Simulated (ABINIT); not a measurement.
BeTe:

```xyz
2
Lattice="0.0000 2.7700 2.7700 2.7700 0.0000 2.7700 2.7700 2.7700 0.0000" Properties=species:S:1:pos:R:3 pbc="T T T"
Te    4.1550    4.1550    4.1550
Be    0.0000    0.0000    0.0000
```

Base run:

```yaml
Program: ABINIT 10.8.3 (patched build)
Functional: AM05
Potentials_or_basis: JTH PAW PBE v2.0
Cutoff: 517 eV
k_mesh: 8 × 8 × 8
Occupations: fermi-dirac, width 0.05 eV
Spin: no spin polarisation
```

Its results: band gap on the k mesh 1.80 eV, indirect (least direct gap 3.62 eV); pressure 2.7 GPa.

After a change of settings the same cell gave: band gap on the k mesh 1.87 eV, indirect (least direct gap 3.62 eV); pressure 2.6 GPa. Which change was it?
A. functional from AM05 to PBE; potentials or basis from JTH PAW PBE v2.0 to SG15 NC PBE v1.2; cutoff from 517 eV to 1197 eV; valence electrons from 10 to 20
B. functional from AM05 to PBEsol; k mesh from 8 × 8 × 8 to 5 × 5 × 5
C. functional from AM05 to SOGGA; spin from no spin polarisation to spin-orbit coupling, no magnetisation
D. functional from AM05 to PBEsol; spin from no spin polarisation to spin-orbit coupling, no magnetisation

B.

Caveats: the PAW data sets were made with another functional, which shifts forces and pressure a little; spin-orbit coupling is left out, which moves the levels of the heavy elements; an odd mesh through Γ misses points on the zone boundary, where band edges often lie (some runs).

Timing: 7 timed runs behind this (inputs of 2 atoms) took 9.9 s to 5.9 min of wall time each (median 3.8 min), on one thread of Arm Neoverse N1 or Arm Neoverse V1. Among them: PBEsol single point, 9.9 s; PBEsol band structure with spin-orbit coupling, 3.8 min; PBE band structure, 4.4 min; SOGGA band structure with spin-orbit coupling, 5.9 min. This isn't a like-for-like benchmark. The hosts were shared with other jobs, which can slow a run.
